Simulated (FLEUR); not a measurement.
Here is a FLEUR MaX-R8.1 (later development tree) calculation.

inp.xml

```xml
<?xml version="1.0" encoding="UTF-8" standalone="no"?>
<fleurInput fleurInputVersion="0.39">
   <comment>
      TiPd                                                                                                
   </comment>
   <calculationSetup>
      <cutoffs Kmax="4.43" Gmax="13.7" GmaxXC="13.7" numbands="0"/>
      <scfLoop itmax="60" minDistance="0.00001" maxIterBroyd="15" imix="Anderson" alpha="0.05" precondParam="0.0" spinf="2.0" sdNocoIR="T"/>
      <coreElectrons ctail="T" frcor="F" kcrel="0" coretail_lmax="0"/>
      <xcFunctional name="vwn" relativisticCorrections="F"/>
      <magnetism jspins="1"/>
      <soc l_soc="F" theta="0.0" phi="0.0" spav="F"/>
      <expertModes spex="0" secvar="F"/>
      <geometryOptimization l_f="F" forcealpha="1.0" forcemix="BFGS" epsdisp="0.00001" epsforce="0.00001"/>
      <ldaU l_linMix="F" mixParam="0.05" spinf="1.0"/>
   </calculationSetup>
   <cell>
      <bzIntegration valenceElectrons="30.0" mode="hist" fermiSmearingEnergy="0.00183747">
         <kPointListSelection listName="default-1"/>
         <!-- k-points included here -->
         <xi:include xmlns:xi="http://www.w3.org/2001/XInclude" href="kpts.xml"> </xi:include>
      </bzIntegration>
      <!-- symmetry operations included here -->
      <xi:include xmlns:xi="http://www.w3.org/2001/XInclude" href="sym.xml"> </xi:include>
      <bulkLattice scale="1.0">
         <bravaisMatrix>
            <row-1>    6.0093290762280001     0.0000000000000000     0.0000000000000000</row-1>
            <row-2>    0.0000000000000000     6.0093290762280001     0.0000000000000000</row-2>
            <row-3>    0.0000000000000000     0.0000000000000000     6.0093290762280001</row-3>
         </bravaisMatrix>
      </bulkLattice>
   </cell>
   <atomSpecies>
      <species name="Palladium (Pd)" element="Pd" atomicNumber="46">
         <mtSphere radius="2.61" gridPoints="863" logIncrement="0.015"/>
         <atomicCutoffs lmax="10" lnonsphr="10"/>
         <electronConfig flipSpins="F">
            <coreConfig>(1s1/2) (2s1/2) (2p1/2) (2p3/2) (3s1/2) (3p1/2) (3p3/2) (3d3/2) (3d5/2)</coreConfig>
            <valenceConfig>(4s1/2) (4p1/2) (4p3/2) (5s1/2) (4d3/2) (4d5/2)</valenceConfig>
            <stateOccupation state="(5s1/2)" spinUp="0.500000" spinDown="0.500000"/>
            <stateOccupation state="(4d3/2)" spinUp="1.800000" spinDown="1.800000"/>
            <stateOccupation state="(4d5/2)" spinUp="2.700000" spinDown="2.700000"/>
         </electronConfig>
         <energyParameters s="5" p="5" d="4" f="4"/>
         <lo type="SCLO" l="0" n="4" eDeriv="0"/>
         <lo type="SCLO" l="1" n="4" eDeriv="0"/>
         <lo type="SCLO" l="1" n="4" eDeriv="1"/>
         <lo type="SCLO" l="2" n="4" eDeriv="2"/>
         <lo type="SCLO" l="3" n="4" eDeriv="2"/>
      </species>
      <species name="Titanium (Ti)" element="Ti" atomicNumber="22">
         <mtSphere radius="2.21" gridPoints="731" logIncrement="0.016"/>
         <atomicCutoffs lmax="9" lnonsphr="9"/>
         <electronConfig flipSpins="F">
            <coreConfig>(1s1/2) (2s1/2) (2p1/2) (2p3/2)</coreConfig>
            <valenceConfig>(3s1/2) (3p1/2) (3p3/2) (4s1/2) (3d3/2) (3d5/2)</valenceConfig>
            <stateOccupation state="(3d3/2)" spinUp="0.400000" spinDown="0.400000"/>
            <stateOccupation state="(3d5/2)" spinUp="0.600000" spinDown="0.600000"/>
         </electronConfig>
         <energyParameters s="4" p="4" d="3" f="4"/>
         <lo type="SCLO" l="0" n="3" eDeriv="0"/>
         <lo type="SCLO" l="1" n="3" eDeriv="0"/>
         <lo type="SCLO" l="1" n="3" eDeriv="1"/>
         <lo type="SCLO" l="2" n="3" eDeriv="2"/>
         <lo type="SCLO" l="3" n="4" eDeriv="2"/>
      </species>
   </atomSpecies>
   <atomGroups>
      <atomGroup species="Palladium (Pd)">
         <relPos label="                   1">.0000000000 .0000000000 .0000000000</relPos>
         <force calculate="T" relaxXYZ="TTT"/>
      </atomGroup>
      <atomGroup species="Titanium (Ti)">
         <relPos label="                   2">1.000/2.000 1.000/2.000 1.000/2.000</relPos>
         <force calculate="T" relaxXYZ="TTT"/>
      </atomGroup>
   </atomGroups>
   <output dos="F" band="F" slice="F">
      <checks vchk="F" cdinf="F"/>
      <bandDOS minEnergy="-.5*Htr" maxEnergy="0.5*Htr" sigma="0.015" storeEVData="T"/>
      <vacuumDOS vacdos="F" integ="F" star="F" nstars="0" locx1="0.0" locy1="0.0" locx2="0.0" locy2="0.0" nstm="0" tworkf="0.0"/>
      <unfoldingBand unfoldBand="F" supercellX="1" supercellY="1" supercellZ="1"/>
      <plotting iplot="0" polar="F">
         <plot TwoD="T" vec1="  1.0  0.0  0.0" vec2="  0.0  1.0  0.0" vec3="  0.0  0.0  1.0" zero="  0.0  0.0  0.0" file="plot"/>
      </plotting>
      <chargeDensitySlicing numkpt="0" minEigenval="0.0" maxEigenval="0.0" nnne="0" pallst="F"/>
      <specialOutput eonly="F"/>
      <moessbauerParams electricFieldGradient="T" isomerShift="T" coreHyperfine="T" valenceHyperfine="T"/>
      <magneticCircularDichroism mcd="F" energyLo="-10.0" energyUp="0.0"/>
   </output>
  <!-- We include the file relax.xml here to enable relaxations (see documentation) -->
  <xi:include xmlns:xi="http://www.w3.org/2001/XInclude" href="relax.xml"> <xi:fallback/> </xi:include>
</fleurInput>
```

The input crystal.txt:

```
TiPd
&input cartesian=F /
3.1800000000  0.0000000000  0.0000000000
0.0000000000  3.1800000000  0.0000000000
0.0000000000  0.0000000000  3.1800000000
1.8897261246
1.0 1.0 1.0

2
46 0.0000000000  0.0000000000  0.0000000000
22 0.5000000000  0.5000000000  0.5000000000

&kpt div1=8 div2=8 div3=8 gamma=T /
```

Contents of inp.xml (bands):

```
<?xml version="1.0" encoding="UTF-8" standalone="no"?>
<fleurInput fleurInputVersion="0.39">
   <comment>
      TiPd                                                                                                
   </comment>
   <calculationSetup>
      <cutoffs Kmax="4.43" Gmax="13.7" GmaxXC="13.7" numbands="0"/>
      <scfLoop itmax="60" minDistance="0.00001" maxIterBroyd="15" imix="Anderson" alpha="0.05" precondParam="0.0" spinf="2.0" sdNocoIR="T"/>
      <coreElectrons ctail="T" frcor="F" kcrel="0" coretail_lmax="0"/>
      <xcFunctional name="vwn" relativisticCorrections="F"/>
      <magnetism jspins="1"/>
      <soc l_soc="F" theta="0.0" phi="0.0" spav="F"/>
      <expertModes spex="0" secvar="F"/>
      <geometryOptimization l_f="F" forcealpha="1.0" forcemix="BFGS" epsdisp="0.00001" epsforce="0.00001"/>
      <ldaU l_linMix="F" mixParam="0.05" spinf="1.0"/>
   </calculationSetup>
   <cell>
      <bzIntegration valenceElectrons="30.0" mode="hist" fermiSmearingEnergy="0.00183747">
         <kPointListSelection listName="path-1"/>
         <!-- k-points included here -->
         <xi:include xmlns:xi="http://www.w3.org/2001/XInclude" href="kpts.xml"> </xi:include>
      </bzIntegration>
      <!-- symmetry operations included here -->
      <xi:include xmlns:xi="http://www.w3.org/2001/XInclude" href="sym.xml"> </xi:include>
      <bulkLattice scale="1.0">
         <bravaisMatrix>
            <row-1>    6.0093290762280001     0.0000000000000000     0.0000000000000000</row-1>
            <row-2>    0.0000000000000000     6.0093290762280001     0.0000000000000000</row-2>
            <row-3>    0.0000000000000000     0.0000000000000000     6.0093290762280001</row-3>
         </bravaisMatrix>
      </bulkLattice>
   </cell>
   <atomSpecies>
      <species name="Palladium (Pd)" element="Pd" atomicNumber="46">
         <mtSphere radius="2.61" gridPoints="863" logIncrement="0.015"/>
         <atomicCutoffs lmax="10" lnonsphr="10"/>
         <electronConfig flipSpins="F">
            <coreConfig>(1s1/2) (2s1/2) (2p1/2) (2p3/2) (3s1/2) (3p1/2) (3p3/2) (3d3/2) (3d5/2)</coreConfig>
            <valenceConfig>(4s1/2) (4p1/2) (4p3/2) (5s1/2) (4d3/2) (4d5/2)</valenceConfig>
            <stateOccupation state="(5s1/2)" spinUp="0.500000" spinDown="0.500000"/>
            <stateOccupation state="(4d3/2)" spinUp="1.800000" spinDown="1.800000"/>
            <stateOccupation state="(4d5/2)" spinUp="2.700000" spinDown="2.700000"/>
         </electronConfig>
         <energyParameters s="5" p="5" d="4" f="4"/>
         <lo type="SCLO" l="0" n="4" eDeriv="0"/>
         <lo type="SCLO" l="1" n="4" eDeriv="0"/>
         <lo type="SCLO" l="1" n="4" eDeriv="1"/>
         <lo type="SCLO" l="2" n="4" eDeriv="2"/>
         <lo type="SCLO" l="3" n="4" eDeriv="2"/>
      </species>
      <species name="Titanium (Ti)" element="Ti" atomicNumber="22">
         <mtSphere radius="2.21" gridPoints="731" logIncrement="0.016"/>
         <atomicCutoffs lmax="9" lnonsphr="9"/>
         <electronConfig flipSpins="F">
            <coreConfig>(1s1/2) (2s1/2) (2p1/2) (2p3/2)</coreConfig>
            <valenceConfig>(3s1/2) (3p1/2) (3p3/2) (4s1/2) (3d3/2) (3d5/2)</valenceConfig>
            <stateOccupation state="(3d3/2)" spinUp="0.400000" spinDown="0.400000"/>
            <stateOccupation state="(3d5/2)" spinUp="0.600000" spinDown="0.600000"/>
         </electronConfig>
         <energyParameters s="4" p="4" d="3" f="4"/>
         <lo type="SCLO" l="0" n="3" eDeriv="0"/>
         <lo type="SCLO" l="1" n="3" eDeriv="0"/>
         <lo type="SCLO" l="1" n="3" eDeriv="1"/>
         <lo type="SCLO" l="2" n="3" eDeriv="2"/>
         <lo type="SCLO" l="3" n="4" eDeriv="2"/>
      </species>
   </atomSpecies>
   <atomGroups>
      <atomGroup species="Palladium (Pd)">
         <relPos label="                   1">.0000000000 .0000000000 .0000000000</relPos>
         <force calculate="T" relaxXYZ="TTT"/>
      </atomGroup>
      <atomGroup species="Titanium (Ti)">
         <relPos label="                   2">1.000/2.000 1.000/2.000 1.000/2.000</relPos>
         <force calculate="T" relaxXYZ="TTT"/>
      </atomGroup>
   </atomGroups>
   <output dos="F" band="T" slice="F">
      <checks vchk="F" cdinf="F"/>
      <bandDOS minEnergy="-.5*Htr" maxEnergy="0.5*Htr" sigma="0.015" storeEVData="T"/>
      <vacuumDOS vacdos="F" integ="F" star="F" nstars="0" locx1="0.0" locy1="0.0" locx2="0.0" locy2="0.0" nstm="0" tworkf="0.0"/>
      <unfoldingBand unfoldBand="F" supercellX="1" supercellY="1" supercellZ="1"/>
      <plotting iplot="0" polar="F">
         <plot TwoD="T" vec1="  1.0  0.0  0.0" vec2="  0.0  1.0  0.0" vec3="  0.0  0.0  1.0" zero="  0.0  0.0  0.0" file="plot"/>
      </plotting>
      <chargeDensitySlicing numkpt="0" minEigenval="0.0" maxEigenval="0.0" nnne="0" pallst="F"/>
      <specialOutput eonly="F"/>
      <moessbauerParams electricFieldGradient="T" isomerShift="T" coreHyperfine="T" valenceHyperfine="T"/>
      <magneticCircularDichroism mcd="F" energyLo="-10.0" energyUp="0.0"/>
   </output>
  <!-- We include the file relax.xml here to enable relaxations (see documentation) -->
  <xi:include xmlns:xi="http://www.w3.org/2001/XInclude" href="relax.xml"> <xi:fallback/> </xi:include>
</fleurInput>
```

Potentials or basis: all-electron, FLAPW.

The run is started by

```console
$ inpgen -f crystal.txt -profile fastHighL
$ # inp.xml edited to the form shown
$ fleur_MPI
$ fleur_MPI   # second run, on inp.xml (bands)
```

(1) Predict the band gap along the path.

Answers

(1) none (metal or under the smearing width).

Run time: the LDA band structure behind this (2 atoms in its input) took 38 s (wall time) on one thread of Arm Neoverse V2. The command was `inpgen -f crystal.txt -profile fastHighL; fleur_MPI; fleur_MPI (bands)`. The host was shared with other jobs.
